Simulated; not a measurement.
# SiC (F-43m): projected density of states, by script

A script is to give a projected density of states; the system is SiC (F-43m).

All numbers are computed with an electronic-structure code through its Python package. Level of theory: DFT PBEsol, plane waves, PAW.

**The experiment to reproduce.**

“Insight into the structural, elastic and electronic properties of a new orthorhombic 6O-SiC polytype”, 2020, pmc:7200658 quotes, for a bulk crystal of SiC: band gap 2.4 eV (indirect).

How close the calculation comes is told below.

### Step 1. The system

The structure is cubic, space group F-43m (No. 216). Conventional cell: a = 4.358 Å, b = 4.358 Å, c = 4.358 Å, α = 90.00°, β = 90.00°, γ = 90.00°. Around Si (site symmetry -43m) lie 4 C at 1.89 Å. C (site symmetry -43m) is surrounded by 4 Si at 1.89 Å.

The script holds or builds the structure itself.

### Step 2. Script

File pdos.py:

```python
"""Which atoms and shells make the states of SiC."""

import sys

import dft as az
import matplotlib.pyplot as plt
import numpy as np


def main() -> None:
    crystal = (
        az.Lattice.fcc(4.358)
        .space_group(216)
        .atom("Si", (0.0, 0.0, 0.0))
        .atom("C", (0.25, 0.25, 0.75))
        .primitive()
    )

    model = crystal.calculation()
    model = model.functional(az.Functional.PBESOL).basis(550)
    model = model.kpoints(8)
    model = model.occupations("fixed")
    model = model.scf(extra_bands=10)
    model = model.density_of_states(projected=True, method="smearing", broadening_width=0.15, energy_step=0.1)
    try:
        res = model.run(threads=1, backend="cpu")
    except az.NonConvergedError as error:
        sys.exit(f"no convergence: {error}")
    except az.RefusalError as error:
        sys.exit(f"input refused: {error}")
    report = res.report

    dos = res.density_of_states()
    energy = np.asarray(dos.energies_ev) - dos.fermi_ev
    curves = {}
    for site in res.projected_density_of_states().sites:
        for shell in site.shells:
            weight = sum(np.sum(curve.g_bin_mean_per_ev, axis=0) for curve in shell.curves)
            name = f"{site.species} {shell.label}"
            curves[name] = curves.get(name, 0) + weight

    window = (energy > -6) & (energy < 4)
    fig, ax = plt.subplots(figsize=(5.5, 3.5))
    for name, g in curves.items():
        if g[window].max() > 0.05:
            ax.plot(energy[window], g[window], label=name, lw=1)
            print(f"{name:8s} peak {g[window].max():7.3f} states/eV at {energy[window][g[window].argmax()]:6.2f} eV")
    ax.set(xlabel="E - E_F (eV)", ylabel="states/eV")
    ax.legend(fontsize=7)
    fig.tight_layout()
    fig.savefig("pdos.png", dpi=100)


if __name__ == "__main__":
    main()
```

### Step 3. Launch

Command:

```
$ python pdos.py
```

The log of the run:

```text
Si 3S    peak   0.108 states/eV at  -5.17 eV
Si 3P    peak   0.447 states/eV at  -2.87 eV
C 2S     peak   0.154 states/eV at   3.53 eV
C 2P     peak   1.052 states/eV at  -2.27 eV
```

It took 2.1 s on 1 thread of Arm Neoverse V2, shared host; peak memory 0.36 GiB.

### Step 4. Size and end state of the run

From the engine's report, whether the script printed it or not:

| item | value |
| --- | --- |
| SCF cycles in all | 6 |
| k-points solved | 29 |
| plane waves | 609 |
| bands | 14 |
| valence electrons | 8 |
| free energy (eV) | -868.70796 |
| Fermi level (eV) | 9.419 |
| lowest empty less highest filled level on the mesh, by band count (eV) | 1.243 |

### Step 5. Density of states

From dos.tsv among the run's results, states per cell in windows of 2 eV from the Fermi level (on a coarse mesh the curve is spiky, and it ends where the bands solved end):

| from | to | states |
| --- | --- | --- |
| -10 | -8 | 0.11 |
| -8 | -6 | 1.26 |
| -6 | -4 | 1.12 |
| -4 | -2 | 2.02 |
| -2 | 0 | 1.48 |
| 0 | 2 | 0.04 |
| 2 | 4 | 0.49 |
| 4 | 6 | 1.44 |
| 6 | 8 | 2.01 |

### Step 6. What came out

| quantity | value |
| --- | --- |
| free energy | -868.7080 eV (-434.3540 eV/atom) |
| gap on the mesh | 1.24 eV |

**Reading.** On the mesh the gap is 1.24 eV; the true edges may lie between its points. Measured gap of SiC: 2.4 eV (indirect; quoted in “Insight into the structural, elastic and electronic properties of a new orthorhombic 6O-SiC polytype”, 2020, pmc:7200658). This calculation gives 1.24 eV (-48.2 %). 2 values of this kind are on record in papers (2.39 to 2.4 eV); this one was drawn at random among those near their median. Semilocal functionals underestimate gaps, which is the main cause of such a shortfall; excitons and temperature, left out, lower measured gaps and so can't explain it. Peaks are the largest values inside the energy window taken; deeper bands lie outside it. The crystal has a gap of about 1.24 eV on the mesh; any density of states at or just above the Fermi level is the tail of the broadening. Curves are summed over the cell's atoms. Only shells that the potentials hold have channels, so projections don't add up to the total, least of all where a shell is missing (p of most metals); heights and places of peaks move with the mesh. The density of states is complete only as far up as bands were computed.
